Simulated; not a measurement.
## Several inputs for WO3

Cell: a COD entry, ions relaxed with PBE at fixed cell.

```
W O
1.0
     7.57000    0.00000    0.00000
     0.00000    7.34100    0.00000
     0.00000    0.00000    7.75400
W O
8 24
Direct
  0.03224 0.25000 0.46672
  0.46776 0.75000 0.96672
  0.53224 0.25000 0.03328
  0.96776 0.75000 0.53328
  0.03227 0.25000 0.96674
  0.46773 0.75000 0.46674
  0.53227 0.25000 0.53326
  0.96773 0.75000 0.03326
  0.01847 0.25000 0.73984
  0.48153 0.75000 0.23984
  0.51847 0.25000 0.76016
  0.98153 0.75000 0.26016
  0.00000 0.00000 0.00000
  0.50000 0.00000 0.50000
  0.50000 0.50000 0.50000
  0.00000 0.50000 0.00000
  0.00000 0.00000 0.50000
  0.50000 0.00000 0.00000
  0.50000 0.50000 0.00000
  0.00000 0.50000 0.50000
  0.01850 0.25000 0.23979
  0.48150 0.75000 0.73979
  0.51850 0.25000 0.26021
  0.98150 0.75000 0.76021
  0.26614 0.25000 0.99660
  0.23386 0.75000 0.49660
  0.76614 0.25000 0.50340
  0.73386 0.75000 0.00340
  0.26607 0.25000 0.49666
  0.23393 0.75000 0.99666
  0.76607 0.25000 0.00334
  0.73393 0.75000 0.50334
```

Atom numbers follow the list; atoms alike are taken as one site, whose name carries the number of the first.

Reference run. All values are calculated (DFT, PBE, plane waves and PAW, scalar-relativistic, 420 eV cutoff, Γ-centred 3×3×3 k-points, Fermi–Dirac smearing 0.02 eV), not measured.

It gives V_zz (10²¹ V/m²) W1 14.92 (η 0.88), O13 5.46 (η 0.14), among others. Each of these runs changes the input as listed (caps on SCF iterations aside):

A. kpoints.mp_grid.grid: [3, 3, 3] → [2, 2, 2]
B. basis.ecutwfc: not typed → 200 eV

(1) Which of these changes matter for the gradients?

Results:

(1) 

```json
{"run": "A", "W1 V_zz (η)": "15.07 (0.87)", "O13 V_zz (η)": "5.43 (0.17)", "largest change of a gradient tensor, all atoms": "0.17", "note": "converged; mesh coarser than the reference's"}
{"run": "B", "W1 V_zz (η)": "12.94 (0.88)", "O13 V_zz (η)": "4.15 (0.16)", "largest change of a gradient tensor, all atoms": "2.29", "note": "converged; cutoff below the recommended one"}
```

Run B moves them most, on W5 (V_zz from 14.84 to 12.86); against its own size the tensor moves most on O9 among sites above 0.3 (by 0.75, V_zz from 2.11 to 1.36).

On the reference run: At this cell the PBE pressure is 11 GPa, so with PBE the cell would grow if it were relaxed. The entry's cell may itself be off. Without spin–orbit coupling the gradients at and beside W can be off by some per cent, at some sites by more.

Time and hardware: 3 timed runs behind this (inputs of 32 atoms) needed 12 to 85 s of wall time each, on 4 threads of Intel Xeon Platinum 8259CL (Skylake/Cascade Lake). Launch command: `dft run input.yaml --threads 4 --pin off --max-ram 8192MiB --backend cpu --events-out ev --progress --plain --runs-dir out`. The hosts were shared, so the times are rough. The program was a development build.
